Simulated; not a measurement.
Runs of the program on Bi2Te2Se. It takes space group R-3m (No. 166, trigonal). The conventional cell has a = 4.322 Å, b = 4.322 Å, c = 31.757 Å, α = 90.00°, β = 90.00°, γ = 120.00°. Around Bi (site symmetry 3m) lie 3 Te at 3.05 Å and 3 Se at 3.11 Å. Te (site symmetry 3m) is surrounded by 3 Bi at 3.05 Å. Se (site symmetry -3m) has 6 Bi at 3.11 Å as nearest neighbours. The cell is a database's computed one.

| level | gap on the mesh (eV) | pressure (GPa) | relaxed volume (Å³/atom) | largest force (eV/Å) |
| --- | --- | --- | --- | --- |
| PBE+D4 | 0.05 | 0.0 | (a) | 0.01 |
| PBE+D3(BJ) | 0.07 | 0.0 | 31.74 | - |
| PBE+D3(BJ)-ATM | 0.08 | 0.0 | 31.93 | 0.01 |
| PBE | 0.46 | 0.0 | (b) | - |

Alike in all rows: task relaxation of cell and atoms; potentials or basis built-in PAW; no spin polarisation; cell relaxed; k mesh 7 × 7 × 7; cutoff (eV) 420; smearing fermi-dirac 0.05 eV.

Q: Estimate the missing entries.

A: (a) 31.64; (b) 34.77.

Caveats: odd divisions of the mesh miss points on the zone boundary, where band edges often lie, so the gap on the mesh can be too wide; the plane-wave basis is chosen anew once the cell has moved, so the energies of steps on either side of that aren't comparable; spin-orbit coupling is left out, which as a rule narrows the gap of such compounds by several tenths of an eV.

A k mesh can miss the band edges, and the runs leave out spin-orbit coupling on Bi, Se, Te.

Time and hardware: 4 timed runs behind this (inputs of 5 atoms) needed 58 to 98 s of wall time each, on 2 threads of Arm Neoverse V1. Of these: PBE cell relaxation, 58 s; PBE+D4 cell relaxation, 71 s; PBE+D3(BJ) cell relaxation, 98 s. Each time covers all that its run computed. The hosts were shared, so the times are rough. The program was a development build.
